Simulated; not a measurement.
# MnIr (R-3m): convergence with smearing width

Aim: find how far smearing width must go before the results for MnIr settle, at r2SCAN. This setting moves, with any that are tied to it; all else stays.

Program: an electronic-structure code. These are calculated values, not measurements. Logs are shortened: lines on timing, memory, paths and dates and some standing lists are left out, and cuts for length are marked.

### 1 The structure

Symmetry: R-3m, No. 166, trigonal system. Conventional cell: a = 2.649 Å, b = 2.649 Å, c = 12.720 Å, α = 90.00°, β = 90.00°, γ = 120.00°. Ir (site symmetry -3m) is surrounded by 6 Mn at 2.61 Å and 6 Ir at 2.65 Å. Mn (site symmetry -3m) is surrounded by 6 Ir at 2.61 Å and 6 Mn at 2.65 Å.

The cell comes from a database or a generator and needn't be the stable form of this composition.

### 2 With smearing width 0.3 eV

File input.yaml:

```yaml
crystal:
  lattice:
    - [1.3245967099, 0.764756267, 4.2398614195]
    - [-1.3245967099, 0.764756267, 4.2398614195]
    - [0.0, -1.5295125341, 4.2398614195]
  atoms:
    - { symbol: Ir, position: [0.0, 0.0, 0.0], spin: 0.6 }
    - { symbol: Mn, position: [0.5, 0.5, 0.5], spin: 4.0 }
hamiltonian:
  xc: r2scan
  pseudopotentials: { kind: paw }
magnetization:
  spin_polarized: true
kpoints:
  mp_grid: { grid: [10, 10, 10] }
scf:
  occupations: { method: gaussian, width: 0.3 }
output:
  forces: true
  stress: true
  eigenvalues: true
```

Potentials or basis: built-in PAW.

Run with:

```bash
$ dft run input.yaml --threads 2 --pin off --max-ram 5632MiB --backend cpu --events-out ev --progress --plain --runs-dir out
```

Run time: 14 s. Hardware: 2 threads of Arm Neoverse V2, shared host; peak memory 0.49 GiB.

Results:

| Item | Value |
| --- | --- |
| Free energy | -15852.9680 eV |
| Pressure | 22.5 GPa |
| Band gap on the k mesh | none (metal or under the smearing width) |
| Net moment | 3.35 μB per cell |
| Absolute moment | 3.58 μB per cell |
| Site moments | Ir +0.03; Mn +3.27 μB |

### 3 With smearing width 0.2 eV

input.yaml, as its differences from that of step 2:

```diff
@@ -16,3 +16,3 @@
 scf:
-  occupations: { method: gaussian, width: 0.3 }
+  occupations: { method: gaussian, width: 0.2 }
 output:
```

Potentials or basis: built-in PAW.

Run with:

```bash
$ dft run input.yaml --threads 2 --pin off --max-ram 5632MiB --backend cpu --events-out ev --progress --plain --runs-dir out
```

Wall time 14 s (2 threads of Arm Neoverse V2, shared host); peak memory 0.49 GiB.

Results:

* Free energy: -15852.9508 eV
* Pressure: 22.5 GPa
* Band gap on the k mesh: none (metal or under the smearing width)
* Net moment: 3.35 μB per cell
* Absolute moment: 3.58 μB per cell
* Site moments: Ir +0.03; Mn +3.28 μB

### 4 With smearing width 0.15 eV

input.yaml, as its differences from that of step 3:

```diff
@@ -16,3 +16,3 @@
 scf:
-  occupations: { method: gaussian, width: 0.2 }
+  occupations: { method: gaussian, width: 0.15 }
 output:
```

Run with:

```bash
$ dft run input.yaml --threads 2 --pin off --max-ram 5632MiB --backend cpu --events-out ev --progress --plain --runs-dir out
```

It took 14 s on 2 threads of Arm Neoverse V2, shared host; peak memory 0.49 GiB.

Results:

```yaml
Free_energy: -15852.9449 eV
Pressure: 22.5 GPa
Band_gap_on_the_k_mesh: none (metal or under the smearing width)
Net_moment: 3.35 μB per cell
Absolute_moment: 3.59 μB per cell
Site_moments: Ir +0.03; Mn +3.28 μB
```

### 5 With smearing width 0.1 eV

input.yaml, as its differences from that of step 4:

```diff
@@ -16,3 +16,3 @@
 scf:
-  occupations: { method: gaussian, width: 0.15 }
+  occupations: { method: gaussian, width: 0.1 }
 output:
```

Run with:

```bash
$ dft run input.yaml --threads 2 --pin off --max-ram 5632MiB --backend cpu --events-out ev --progress --plain --runs-dir out
```

It took 14 s on 2 threads of Arm Neoverse V2, shared host; peak memory 0.49 GiB.

What came out:

- Free energy: -15852.9408 eV
- Pressure: 22.5 GPa
- Band gap on the k mesh: none (metal or under the smearing width)
- Net moment: 3.36 μB per cell
- Absolute moment: 3.59 μB per cell
- Site moments: Ir +0.04; Mn +3.28 μB

### 6 With smearing width 0.05 eV

input.yaml, as its differences from that of step 5:

```diff
@@ -16,3 +16,3 @@
 scf:
-  occupations: { method: gaussian, width: 0.1 }
+  occupations: { method: gaussian, width: 0.05 }
 output:
```

Potentials or basis: built-in PAW.

Run with:

```bash
$ dft run input.yaml --threads 2 --pin off --max-ram 5632MiB --backend cpu --events-out ev --progress --plain --runs-dir out
```

Run time: 14 s. Hardware: 2 threads of Arm Neoverse V2, shared host; peak memory 0.49 GiB.

The run converged. Its results:

* Free energy: -15852.9385 eV
* Pressure: 22.5 GPa
* Band gap on the k mesh: none (metal or under the smearing width)
* Net moment: 3.36 μB per cell
* Absolute moment: 3.59 μB per cell
* Site moments: Ir +0.04; Mn +3.28 μB

### 7 With smearing width 0.025 eV

input.yaml, as its differences from that of step 6:

```diff
@@ -16,3 +16,3 @@
 scf:
-  occupations: { method: gaussian, width: 0.05 }
+  occupations: { method: gaussian, width: 0.025 }
 output:
```

Run with:

```bash
$ dft run input.yaml --threads 2 --pin off --max-ram 5632MiB --backend cpu --events-out ev --progress --plain --runs-dir out
```

It took 14 s on 2 threads of Arm Neoverse V2, shared host; peak memory 0.49 GiB.

It converged, with:

| Item | Value |
| --- | --- |
| Free energy | -15852.9381 eV |
| Pressure | 22.5 GPa |
| Band gap on the k mesh | none (metal or under the smearing width) |
| Net moment | 3.36 μB per cell |
| Absolute moment | 3.59 μB per cell |
| Site moments | Ir +0.04; Mn +3.28 μB |

### 8 With smearing width 0.01 eV

input.yaml, as its differences from that of step 7:

```diff
@@ -16,3 +16,3 @@
 scf:
-  occupations: { method: gaussian, width: 0.025 }
+  occupations: { method: gaussian, width: 0.01 }
 output:
```

Run with:

```bash
$ dft run input.yaml --threads 2 --pin off --max-ram 5632MiB --backend cpu --events-out ev --progress --plain --runs-dir out
```

Run time: 15 s. Hardware: 2 threads of Arm Neoverse V2, shared host; peak memory 0.49 GiB.

It converged, with:

```yaml
Free_energy: -15852.9380 eV
Pressure: 22.5 GPa
Band_gap_on_the_k_mesh: none (metal or under the smearing width)
Net_moment: 3.36 μB per cell
Absolute_moment: 3.59 μB per cell
Site_moments: Ir +0.04; Mn +3.28 μB
```

### 9 With smearing width 0.005 eV

input.yaml, as its differences from that of step 8:

```diff
@@ -16,3 +16,3 @@
 scf:
-  occupations: { method: gaussian, width: 0.01 }
+  occupations: { method: gaussian, width: 0.005 }
 output:
```

Potentials or basis: built-in PAW.

Run with:

```bash
$ dft run input.yaml --threads 2 --pin off --max-ram 5632MiB --backend cpu --events-out ev --progress --plain --runs-dir out
```

The program printed:

```text
Warning: RAYON_NUM_THREADS=2 ignored (pool sized by the plan → 2); use --threads N
basis.fft_grid_basis auto: the FFT boxes are laid along the combinations [[1, 0, -1], [0, 1, -1], [0, 0, 1]] of the cell's own vectors, 2.649, 2.649 and 4.507 Å long. The dense box has 20×20×36 points. Along the cell's own vectors, as sized, it would have 36×36×36, 3.24 times as many. Of the 12 symmetry operations that the crystal satisfies within crystal.symmetry.tolerance (time reversal apart; of a slab, those that keep its plane) the dense box along the cell's own vectors carries 12, and the one as laid loses 8 of those. basis.fft_grid_basis: typed keeps the cell's own vectors: state it where this run's energies or levels are differenced outside the engine with another run's, or held beside a run that keeps those vectors.
Engine: dft, aarch64-unknown-linux-gnu
Pseudopotentials: kind: paw
Pseudopotential: Ir, paw, valence charge 17, recommended cutoff 500 eV (meta_gga), Ir.paw
Pseudopotential: Mn, paw, valence charge 15, recommended cutoff 500 eV (meta_gga), Mn.paw
Functional definition: r2SCAN
  parameter k0 = 0.174
  parameter k1 = 0.065
  parameter a1 = 4.9479
  exchange = r2scan_x(k0 = k0, k1 = k1, a1 = a1)
  correlation = r2scan_c
Crystal: 2 atoms, lattice volume = 25.770 Å³
Basis set: ecut = 500 eV, 663 PW (Γ), FFT grids on a1−a3, a2−a3, a3, exchange–correlation on 80×80×144 points (64 copies of the dense FFT grid, shifted against one another)
Bands: 23, of which v1, the nominal top of the filled ones, is band 16 counted from 1 (15 counted from 0)
Symmetry: 12 space group operations
Space group: R-3m (ITA 166), of the structure as read, at distance tolerance 3.0e-5 Å
Magnetic group: BNS 166.97 (UNI 1327), of the structure as read, at distance tolerance 3.0e-5 Å
k-points: 116 of 1000
Non-local potential: Ir, projectors of the file, l = 0: 3, l = 1: 2, l = 2: 2, l = 3: 1
Non-local potential: Mn, projectors of the file, l = 0: 3, l = 1: 2, l = 2: 3, l = 3: 1
PAW form: soft (Blöchl's): semilocal exchange-correlation on the pseudo side does not see the compensation charge
PAW frozen core: Ir, regenerated for the run's functional (the file was generated under x = pbe(κ = 0.804, μ = 0.2195149727645171), c = pbe(β = 0.06672455060314922))
PAW frozen core: Mn, regenerated for the run's functional (the file was generated under x = pbe(κ = 0.804, μ = 0.2195149727645171), c = pbe(β = 0.06672455060314922))
PAW one-centre angular grid: Ir, 590 points (default); XC on 160 Gauss nodes
PAW one-centre angular grid: Mn, 590 points (default); XC on 160 Gauss nodes
Initial density: superposition of atomic densities (chi_scale 0.1, normalization cell)
Starting moments: Σ|m| = 4.6 μB on 2 of 2 sites
Initial wavefunctions: pseudopotential atomic-orbital guess
Functional: x = r2scan, c = r2scan; τ floored in thin density (d = 2e-4 eV/Å³)
iter 1 solved again at ethr=2.29e-3 eV; its pass at ethr=3.10e-3 eV (dr2=7.34e-1 eV) is discarded
SCF iter   1: F=—  HF=-15852.106945 eV  |F-HF|=—  |Δ(HF+E_count)|=         —  Δρ=5.30e-2 (↑5.30e-2 ↓3.19e-2)  dr2=8.71e-1  dr2_τ=2.19e-2  dr2_m=2.02e-1  M=3.627 μB ∫|m|=3.686 μB  β_m=1.00  ethr=2.29e-3  ⟨swp⟩=2.3  Hψ=30111  notcnv=0
Mixer restart at iter 1: flushing history
[... 12 lines left out ...]
SCF iter  12: F=—  HF=-15852.937944 eV  |F-HF|=—  |Δ(HF+E_count)|=   5.17e-7  Δρ=3.40e-5 (↑3.40e-5 ↓2.57e-5)  dr2=2.61e-7  dr2_τ=9.08e-9  dr2_m=5.10e-8  M=3.360 μB ∫|m|=3.578 μB  β_m=1.00  ethr=1.59e-9  ⟨swp⟩=2.0  Hψ=8800  notcnv=0  defer=450  κ⁻¹=4.1e-5(r=8)
SCF iter  13: F=—  HF=-15852.937944 eV  |F-HF|=—  |Δ(HF+E_count)|=   4.03e-7  Δρ=2.14e-5 (↑2.14e-5 ↓1.57e-5)  dr2=6.56e-8  dr2_τ=2.45e-9  dr2_m=4.22e-8  M=3.360 μB ∫|m|=3.578 μB  β_m=1.00  ethr=8.15e-10  ⟨swp⟩=2.0  Hψ=7745  notcnv=0  defer=450  κ⁻¹=8.0e-6(r=8)
SCF iter  14: F=—  HF=-15852.937945 eV  |F-HF|=—  |Δ(HF+E_count)|=   1.96e-7  Δρ=3.36e-6 (↑3.36e-6 ↓2.53e-6)  dr2=4.05e-9  dr2_τ=1.27e-10  dr2_m=3.79e-10  M=3.360 μB ∫|m|=3.578 μB  β_m=1.00  ethr=2.05e-10  ⟨swp⟩=2.0  Hψ=8837  notcnv=0  defer=450  κ⁻¹=3.2e-7(r=8)
SCF iter  15: F=-15852.937945 eV  HF=-15852.937945 eV  |F-HF|=1.16e-8  |Δ(HF+E_count)|=   3.11e-8  Δρ=4.21e-6 (↑4.21e-6 ↓2.62e-6)  dr2=1.84e-8  dr2_τ=1.47e-10  dr2_m=2.53e-10  M=3.360 μB ∫|m|=3.578 μB  ethr=1.26e-11  ⟨swp⟩=5.9  Hψ=19855  notcnv=0
SCF 1 converged in 15 iterations: F = -15852.937945 eV  dr2 = 1.84e-8
this state was not tested for a lower state beside it, because the mixer in use, unlike msr1, does not test its closes by its own steps (another_mixer; see scf.mixing.algorithm and scf.lower_state_search)
SCF converged after 15 iterations
Magnetization: 3.3600 μB (17.6800 up, 14.3200 down)
Absolute magnetization: 3.5856 μB (∫|ρ↑−ρ↓|, with the PAW one-centre terms)
Spin contamination: 0.1718 ħ² per cell (⟨S²⟩ above its minimum at these occupations)
Per-site moments (μB) at R_I (Å): [(0.03894204887912731, 1.0783159340876358), (3.2800992078377007, 1.0783159340876358)]
Free energy (F): -15852.937945 eV
Harris-Foulkes:  -15852.937945 eV  (|F-HF|=1.16e-8)
Internal energy: -15852.937931 eV  (E = F + TS)
E sigma→0 (E₀):  -15852.937938 eV
Entropy (-TS):   -0.000014 eV (-0.007 meV/atom)
Fermi energy:    22.650642 eV
--- Per-component energies (eV) ---
  E_band       = -290.494430
  E_kinetic    = 930.503137
  E_local      = -2734.227662  (includes V_loc(G=0)·N_el)
  E_nonlocal   = 321.417833
  E_hartree    = 1107.232417
  E_xc         = -366.659683
  E_vxc        = -497.329526  (∫ρ·V_xc dr)
  E_paw        = -10562.266803  (= ΣΔE_a)
  E_vpaw       = -557.274470  (= ΣTr[D̂ρ^β])
  E_aug_tail   = -0.000025  (compensation charges beyond the density's cutoff)
  E_vtau       = 31.953105  (kinetic-family band-sum trace: ∫τ·v_τ [+ j·A + Jᵃ·Aᵃ] dr)
  E_ewald      = -4548.337208
  E_core_change = -0.599937  (= ΣΔE_core)
  E_smearing   = -0.000014  (= −TS)
  E_closure    = -0.000000  (closes the sum)
  Σ components = -15852.937945   (vs F -15852.937945, Δ=0.00e0)
--- Forces (eV/Å), atoms counted from 1 ---
  atom   1  Ir     0.00000000     0.00000000    -0.00000000
  atom   2  Mn     0.00000000     0.00000000     0.00000000
  max |Σ_I F_I| component: 5.05e-29 eV/Å
--- Stress (GPa, compression-positive) ---
       29.938982       0.000000       0.000000
        0.000000      29.938982       0.000000
        0.000000       0.000000       7.464553
  P = ⅓ Tr σ = 22.4475 GPa (224.475 kbar)
--- Band table (eV; the first three rows and the last of 232) ---
  k-point 0 ↑: bands = ["-71.9410", "-61.7830", "-29.4437", "-29.0692", "-29.0692", "-28.0513", "-27.8645", "-27.8645", "11.9608", "15.4269", "18.6812", "18.6812", "19.3512", "19.4805", "19.4805", "20.9844", "20.9844", "22.2817", "23.2768", "23.2768", "30.4179", "37.7587", "40.3940"]
  k-point 1 ↑: bands = ["-71.9342", "-61.7788", "-29.4305", "-29.0977", "-29.0759", "-28.0502", "-27.9475", "-27.8843", "12.3944", "15.7330", "18.3993", "18.9768", "19.2254", "19.4813", "19.6173", "20.7600", "21.0080", "21.0460", "23.1329", "24.9195", "30.4423", "38.4796", "40.4396"]
  k-point 2 ↑: bands = ["-71.9166", "-61.7678", "-29.3959", "-29.1721", "-29.0934", "-28.1616", "-28.0476", "-27.9357", "13.5518", "16.4718", "17.8669", "18.5150", "19.6799", "19.6833", "19.8909", "19.9736", "20.5244", "21.3783", "22.7669", "26.8732", "30.7827", "37.3333", "40.4753"]
  k-point 115 ↓: bands = ["-71.8910", "-57.0993", "-28.1415", "-27.7784", "-27.7784", "-24.7095", "-24.3739", "-24.3739", "13.2276", "16.3272", "18.3852", "19.2793", "19.2793", "22.1615", "22.1615", "22.6784", "23.7566", "23.7566", "25.2820", "25.2820", "37.1584", "38.8237", "40.4376"]
```

Run time: 15 s. Hardware: 2 threads of Arm Neoverse V2, shared host; peak memory 0.49 GiB.

What came out:

```yaml
Free_energy: -15852.9379 eV
Pressure: 22.4 GPa
Band_gap_on_the_k_mesh: none (metal or under the smearing width)
Net_moment: 3.36 μB per cell
Absolute_moment: 3.59 μB per cell
Site_moments: Ir +0.04; Mn +3.28 μB
```

### 10 The series at a glance

```tsv
smearing width	energy less the tightest run, at zero smearing (meV/atom)	pressure (GPa)	absolute moment (μB)	SCF cycles	CPU time (s)	peak memory (GiB)
0.3 eV	0.82	22.49	3.58	15	27	0.49
0.2 eV	0.32	22.49	3.58	15	27	0.49
0.15 eV	0.29	22.49	3.59	15	27	0.49
0.1 eV	0.20	22.50	3.59	14	26	0.49
0.05 eV	0.05	22.50	3.59	14	26	0.49
0.025 eV	0.00	22.47	3.59	14	27	0.49
0.01 eV	0.00	22.45	3.59	15	28	0.49
0.005 eV	0.00	22.45	3.59	15	29	0.49
```

Against the tightest run, the energy stays within 1 meV/atom from 0.3 eV on; the pressure stays within 0.1 GPa from 0.3 eV on; the absolute moment stays within 0.02 μB from 0.3 eV on. Narrower smearing needs a denser k mesh, so at a fixed mesh the narrowest width isn't the most accurate. The tightest run that finished is the yardstick and may itself not be fully converged.

Caveats: the magnetic or orbital state may not be the lowest; so large a pressure means that the cell lies far from this level's equilibrium, or that cutoff or potentials fall short; the PAW data sets come from PBE, with cores solved anew for the run's functional, which leaves a small shift of forces and pressure.
